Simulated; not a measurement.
Write the native input for the program that does the following.

- Task: relaxation of cell and atoms
- Functional: r2SCAN
- Potentials or basis: built-in PAW
- Cutoff: 500 eV (not typed: the program's choice for these potentials)
- k mesh: 10 × 10 × 7
- Occupations: fermi-dirac, width 0.05 eV
- Spin: no spin polarisation

The system is LiHPd.

```
CELL_PARAMETERS angstrom
2.77947 0.00000 0.00000
0.00000 2.77947 0.00000
0.00000 0.00000 3.90432
ATOMIC_POSITIONS crystal
Pd 0.00000 0.00000 0.00000
Li 0.50000 0.50000 0.50000
H 0.50000 0.50000 0.00000
```

The cell comes from a database or a generator and needn't be the stable form of this composition.

These files were run (other wordings do the same):

input.yaml

```yaml
crystal:
  lattice:
    - [2.7794667, 0.0, 0.0]
    - [0.0, 2.7794667, 0.0]
    - [0.0, 0.0, 3.90431543]
  atoms:
    - { symbol: Pd, position: [0.0, 0.0, 0.0] }
    - { symbol: Li, position: [0.5, 0.5, 0.5] }
    - { symbol: H, position: [0.5, 0.5, 0.0] }
hamiltonian:
  xc: r2scan
  pseudopotentials: { kind: paw }
kpoints:
  mp_grid: { grid: [10, 10, 7] }
scf:
  occupations: { method: fermi_dirac, width: 0.05 }
output:
  forces: true
  stress: true
  eigenvalues: true
relax:
  f_tol: 0.01
  max_steps: 40
  cell: { stress_tol: 0.05 }
```

Potentials or basis: built-in PAW.

Launch:

```console
$ dft run input.yaml --threads 2 --pin off --max-ram 5632MiB --backend cpu --events-out ev --progress --plain --runs-dir out
```

It gave:

| Quantity | Value |
| --- | --- |
| Relaxed volume | 10.11 Å³/atom |
| Relaxed cell | a = 2.771 Å, b = 2.771 Å, c = 3.948 Å, α = 90.00°, β = 90.00°, γ = 90.00° |
| Space group after relaxing (to 0.05 Å) | P4/mmm (No. 123) |
| Energy gained by relaxing | 0.3 meV/atom |
| Ionic steps | 5 |
| Pressure after relaxing | 0.0 GPa |
| Band gap on the k mesh | none (metal or under the smearing width) |

Caveat: the plane-wave basis is chosen anew once the cell has moved, so the energies of steps on either side of that aren't comparable; the PAW data sets come from PBE, with cores solved anew for the run's functional, which leaves a small shift of forces and pressure.

Run time: 14 s on 2 threads of Arm Neoverse V2 (shared host), peak memory 0.41 GiB.
